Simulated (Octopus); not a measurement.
Crystal: CsH.

```
CELL_PARAMETERS angstrom
0.00000 3.18800 3.18800
3.18800 0.00000 3.18800
3.18800 3.18800 0.00000
ATOMIC_POSITIONS crystal
Cs 0.00000 0.00000 0.00000
H 0.50000 0.50000 0.50000
```

- Program: Octopus 16.4
- Task: single point
- Functional: PBEsol
- Potentials or basis: pseudodojo_pbesol (PseudoDojo 0.4, PBEsol)
- Grid spacing: 0.141 Å
- k mesh: 7 × 7 × 7
- Occupations: fermi-dirac, width 0.05 eV
- Spin: no spin polarisation

On this cell: largest force zero by symmetry; band gap on the k mesh 2.41 eV, direct.

The same run follows on a disturbed copy (atoms moved at random, drawn with an rms of 0.05 Å):

```xyz
2
Lattice="0.0000 3.1880 3.1880 3.1880 0.0000 3.1880 3.1880 3.1880 0.0000" Properties=species:S:1:pos:R:3 pbc="T T T"
Cs    0.0377    0.0137    0.0373
H     3.1863    3.2180    3.1716
```

What changes?

The energy moves by +0.6 meV/atom; largest force 0.032 eV/Å; band gap on the k mesh 2.41 eV, direct.

Forces in eV/Å, atoms in the order of the input:
```
Cs  -0.018  0.008 -0.025
H    0.018 -0.008  0.025
```

Caveats: spin-orbit coupling is left out, which moves the levels of the heavy elements; an odd mesh through Γ misses points on the zone boundary, where band edges often lie.

Cost: of two timed runs behind this (PBEsol single point; inputs of 2 atoms), the shorter took 2.8 min of wall time and the longer 28 min, on one thread of AMD EPYC 7R43 (Zen 3). Launch command: `OMP_NUM_THREADS=1 octopus > out.log`. The hosts were shared with other jobs.
